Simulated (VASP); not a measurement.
Input of a VASP 6.6.1 run:

INCAR

```
  PREC = Accurate
  ENCUT = 520
  EDIFF = 1E-7
  ISMEAR = 0
  SIGMA = 0.012
  LREAL = False
  LASPH = True
  NELM = 150
  ALGO = Fast
  ISIF = 2
  LWAVE = False
  LCHARG = True
  ISPIN = 2
  MAGMOM = 0 1 0 0
  LORBIT = 11
  LMAXMIX = 4
  GGA = PE
  LELF = True
  LVHAR = True
  NBANDS = 26
```

File KPOINTS:

```
regular mesh
0
Gamma
  7 8 8
```

Contents of POSCAR:

```
YNiC2
1.0
    3.6105177600      0.0000000000      0.0000000000
    0.0000000000      2.2427958100      2.9912346600
    0.0000000000     -2.2427958100      2.9912346600
Y Ni C
1 1 2
Direct
    0.0000000000      0.0031364700      0.0031364700
    0.5000000000      0.6134320900      0.6134320900
    0.5000000000      0.1505910600      0.4558403800
    0.5000000000      0.4558403800      0.1505910600
```

Potentials or basis: VASP PAW PBE potentials, release 64 (Y_sv, Ni, C).

Run with:

```sh
$ cat potpaw_PBE.64/Y_sv/POTCAR potpaw_PBE.64/Ni/POTCAR potpaw_PBE.64/C/POTCAR > POTCAR
$ mpirun -np 1 vasp_std > vasp.out
```

Task: What does it give for the pressure?

Result: 2.2 GPa.

Task: Predict the band gap on the k mesh.

Result: None (metal or under the smearing width).

Forces on the atoms (eV/Å):
```
Y    0.000  0.000 -0.009
Ni   0.000  0.000  0.073
C    0.000 -0.095 -0.032
C    0.000  0.095 -0.032
```

Time and hardware: the PBE single point behind this (4 atoms in its input) took 2.1 min of wall time on one MPI rank of Intel Xeon 6975P-C (Granite Rapids). The host was shared with other jobs.
